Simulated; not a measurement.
# Calculated quadrupolar parameters for AsH₃OF₆

The cell is a Materials Project structure (computed, not necessarily an observed phase), atoms as given.

```cif
data_AsH3OF6
_symmetry_space_group_name_H-M 'P-1'
_symmetry_Int_Tables_number 2
_cell_length_a 4.8202
_cell_length_b 6.3476
_cell_length_c 7.5289
_cell_angle_alpha 86.030
_cell_angle_beta 84.833
_cell_angle_gamma 80.073
loop_
_atom_site_label
_atom_site_type_symbol
_atom_site_symmetry_multiplicity
_atom_site_Wyckoff_symbol
_atom_site_fract_x
_atom_site_fract_y
_atom_site_fract_z
H1 H 2 i 0.0961 0.3719 0.7256
H3 H 2 i 0.0395 0.1362 0.6742
H5 H 2 i 0.8728 0.2489 0.8517
As As 2 i 0.4505 0.7656 0.7561
O O 2 i 0.9562 0.2740 0.7281
F11 F 2 i 0.3318 0.5222 0.7376
F13 F 2 i 0.1807 0.8939 0.6225
F15 F 2 i 0.2043 0.8172 0.9424
F17 F 2 i 0.5509 0.0118 0.7744
F19 F 2 i 0.7024 0.6387 0.8943
F21 F 2 i 0.6780 0.7152 0.5680
```

One atom of each set is listed.

Computed with an electronic-structure code: DFT, r2SCAN, plane waves and PAW, scalar-relativistic, 500 eV cutoff, Γ-centred 5×4×3 k-points, Fermi–Dirac smearing 0.02 eV.

V_zz is the principal component of the electric field gradient with the largest magnitude, η = (V_xx − V_yy)/V_zz and C_Q = eQV_zz/h.

²H: I = 1, Q = 2.858 mb; 75As: I = 3/2, Q = 311.0 mb; O-17: I = 5/2, Q = -25.58 mb. Q values from Pyykkö, Mol. Phys. 116, 1328 (2018).

Q: What field gradients does the calculation give at each kind of site?

A: 

```
site  atoms                         first shell  V_xx, V_yy, V_zz (10²¹ V/m²)     η  C_Q (MHz)
  H1      2   1 O at 0.99 Å; also 1 F at 1.62 Å            -1.30, -1.74, 3.04  0.15      0.210
  H3      2   1 O at 0.99 Å; also 1 F at 1.63 Å            -1.24, -1.65, 2.89  0.14      0.200
  H5      2   1 O at 0.99 Å; also 1 F at 1.61 Å            -1.25, -1.69, 2.95  0.15      0.204
  As      2                  6 F at 1.72–1.77 Å           -0.016, -0.41, 0.42  0.92       3.18
   O      2                       3 H at 0.99 Å            7.72, 8.00, -15.72  0.02       9.72
 F11      2  1 As at 1.76 Å; also 1 H at 1.62 Å           -9.66, -11.10, 20.8  0.07          –
 F13      2  1 As at 1.77 Å; also 1 H at 1.63 Å          -7.22, -11.41, 18.63  0.23          –
 F15      2  1 As at 1.76 Å; also 1 H at 1.61 Å          -8.69, -11.20, 19.89  0.13          –
 F17      2                      1 As at 1.73 Å           -9.67, -10.72, 20.4  0.05          –
 F19      2                      1 As at 1.73 Å          -10.07, -10.58, 20.6  0.02          –
 F21      2                      1 As at 1.72 Å          -10.17, -10.75, 20.9  0.03          –
```

At F11, F13, F15, F17, F19 and F21 V_zz points along its bond to As (within 5°) in each case. At H1, H3 and H5 V_zz points along its bond to O (within 2°) in each case. At O V_zz stands upright on the plane through its three neighbours (within 1°).

F has no stable isotope with a ground-state quadrupole moment in the table, so no C_Q is given.

Timing: the run behind this (22 atoms in its input) took 81 s (wall time) on one thread of AMD EPYC 7R43 (Zen 3). The command was `dft run input.yaml --threads 1 --pin off --max-ram 2560MiB --backend cpu --events-out ev --progress --plain --runs-dir out`. The host was shared, and the program was a development build.
